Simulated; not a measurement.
**Field gradients of Na2La2Ti3O10 from run to run**

Cell of run 1: a COD entry, atoms as given.

```cif
data_Na2La2Ti3O10
_symmetry_space_group_name_H-M 'I4/mmm'
_symmetry_Int_Tables_number 139
_cell_length_a 3.8353
_cell_length_b 3.8353
_cell_length_c 28.5737
_cell_angle_alpha 90.000
_cell_angle_beta 90.000
_cell_angle_gamma 90.000
loop_
_atom_site_label
_atom_site_type_symbol
_atom_site_symmetry_multiplicity
_atom_site_Wyckoff_symbol
_atom_site_fract_x
_atom_site_fract_y
_atom_site_fract_z
Na Na 4 e 0.0000 0.0000 0.2895
La La 4 e 0.0000 0.0000 0.4246
Ti5 Ti 2 a 0.0000 0.0000 0.0000
Ti6 Ti 4 e 0.0000 0.0000 0.1491
O8 O 4 c 0.0000 0.5000 0.0000
O10 O 4 e 0.0000 0.0000 0.0650
O12 O 8 g 0.0000 0.5000 0.1370
O16 O 4 e 0.0000 0.0000 0.2100
```

One atom of each set is listed; the run and its k-mesh use a cell of 17 atoms with edges of 14.54, 14.54, 14.54 Å.

Relaxed positions (PBE, cell held):

Na (0.0000, 0.0000, 0.2888)
La (0.0000, 0.0000, 0.4245)
Ti5 (0.0000, 0.0000, 0.0000)
Ti6 (0.0000, 0.0000, 0.1490)
O8 (0.0000, 0.5000, 0.0000)
O10 (0.0000, 0.0000, 0.0677)
O12 (0.0000, 0.5000, 0.1342)
O16 (0.0000, 0.0000, 0.2099)

All runs are DFT with the program (plane waves and PAW, scalar-relativistic unless spin–orbit coupling is named, Γ-centred meshes, Fermi–Dirac smearing where given) in this cell.

Run 1: PBE, atoms as given; 420 eV, 9×9×9 k-points, smearing 0.02 eV.
Run 2: PBE, atoms relaxed; 420 eV, 9×9×9 k-points, smearing 0.02 eV.
Run 3: r2SCAN, at the relaxed atoms; 500 eV, 9×9×9 k-points, smearing 0.02 eV.

```json
{"run": "1", "La V_zz (η)": "0.83 (0.00)", "Ti5 V_zz (η)": "-4.84 (0.00)", "Ti6 V_zz (η)": "1.07 (0.00)"}
{"run": "2", "La V_zz (η)": "?", "Ti5 V_zz (η)": "?", "Ti6 V_zz (η)": "?"}
{"run": "3", "La V_zz (η)": "2.43 (0.00)", "Ti5 V_zz (η)": "-0.69 (0.00)", "Ti6 V_zz (η)": "-0.98 (0.00)"}
```

V_zz in 10²¹ V/m²; 3 of the 8 sets of like atoms are followed.

Question: Estimate the row of run 2.

Answer: La: 2.62 (0.00); Ti5: -0.64 (0.00); Ti6: -1.25 (0.00). It lies nearest to run 3, from whose tensors on these sites it differs by 0.27 at most (largest principal value of the difference, on Ti6). Taken one at a time, the positions of the atoms (as given or relaxed) move the tensors on these sites by up to 4.20 (largest principal value of the change, on Ti5), the functional (r2SCAN with its higher cutoff) by 0.27 (Ti6).

Without spin–orbit coupling (the program notes it for La) the gradients can shift by some per cent, and by up to a factor of two, as the program warns. In runs 1, 3 the atoms aren't at the calculated equilibrium (largest force 2.1, 0.32 eV/Å).

Time and hardware: 3 timed runs behind this (inputs of 17 atoms) took 2.3 to 17 min of wall time each, on one thread of Arm Neoverse V1. Launch command: `dft run input.yaml --threads 1 --pin off --max-ram 3072MiB --backend cpu --events-out ev --progress --plain --runs-dir out`. The hosts were shared, so the times are rough. The program was a development build.
